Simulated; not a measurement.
# SiO2: the cost of one run

Method: DFT PBE+D3(BJ), scalar-relativistic, plane waves, PAW.

### Step 1. The starting structure

It takes space group P3_121 (No. 152, trigonal). The conventional cell has a = 4.916 Å, b = 4.916 Å, c = 5.409 Å, α = 90.00°, β = 90.00°, γ = 120.00°. Si (site symmetry 2) has 4 O at 1.61 Å as nearest neighbours. O (site symmetry 1) has 2 Si at 1.61 Å as nearest neighbours.

Coordinates:

```cif
data_structure
_symmetry_space_group_name_H-M 'P3_121'
_symmetry_Int_Tables_number 152
_cell_length_a 4.9158
_cell_length_b 4.9158
_cell_length_c 5.4091
_cell_angle_alpha 90.000
_cell_angle_beta 90.000
_cell_angle_gamma 120.000
_cell_volume 113.20
loop_
_atom_site_label
_atom_site_type_symbol
_atom_site_symmetry_multiplicity
_atom_site_Wyckoff_symbol
_atom_site_fract_x
_atom_site_fract_y
_atom_site_fract_z
_atom_site_occupancy
Si1 Si 3 a 0.53030 0.00000 0.33333 1
O1 O 6 c 0.14620 0.41420 0.88100 1
```

The structure rests on an entry of the Crystallography Open Database; cell or positions may have been set otherwise for this series.

### Step 2. Relaxing cell and atoms: SiO2, no spin

Contents of input.yaml:

```yaml
crystal:
  lattice:
    - [4.9158, 0.0, 0.0]
    - [-2.4579, 4.2572076799, 0.0]
    - [0.0, 0.0, 5.4091]
  atoms:
    - { symbol: Si, position: [0.5303, 0.0, 0.3333333333] }
    - { symbol: Si, position: [0.0, 0.5303, 0.6666666667] }
    - { symbol: Si, position: [0.4697, 0.4697, 0.0] }
    - { symbol: O, position: [0.1462, 0.4142, 0.881] }
    - { symbol: O, position: [0.5858, 0.732, 0.2143333333] }
    - { symbol: O, position: [0.268, 0.8538, 0.5476666667] }
    - { symbol: O, position: [0.4142, 0.1462, 0.119] }
    - { symbol: O, position: [0.732, 0.5858, 0.7856666667] }
    - { symbol: O, position: [0.8538, 0.268, 0.4523333333] }
scf:
  occupations: { method: fixed }
output:
  forces: true
  stress: true
  eigenvalues: true
  write_density: true
  write_potential: true
  elf: true
  volumetric_format: npy
hamiltonian:
  xc: pbe
  dispersion: d3bj
basis:
  ecutwfc: 700
kpoints:
  mp_grid: { grid: [4, 4, 4] }
relax:
  f_tol: 0.003
  max_steps: 80
  cell: { stress_tol: 0.05 }
```

Launch:

```sh
> dft run input.yaml --threads 4 --pin off --max-ram 8192MiB --backend cpu --events-out ev --progress --plain --runs-dir out
```

**Question.** How long does this run take on 4 threads of Intel Xeon Platinum 8175M at 2.50GHz (Skylake/Cascade Lake), shared host, and how much memory does it need?

About 26 s, with a peak of 0.59 GiB.
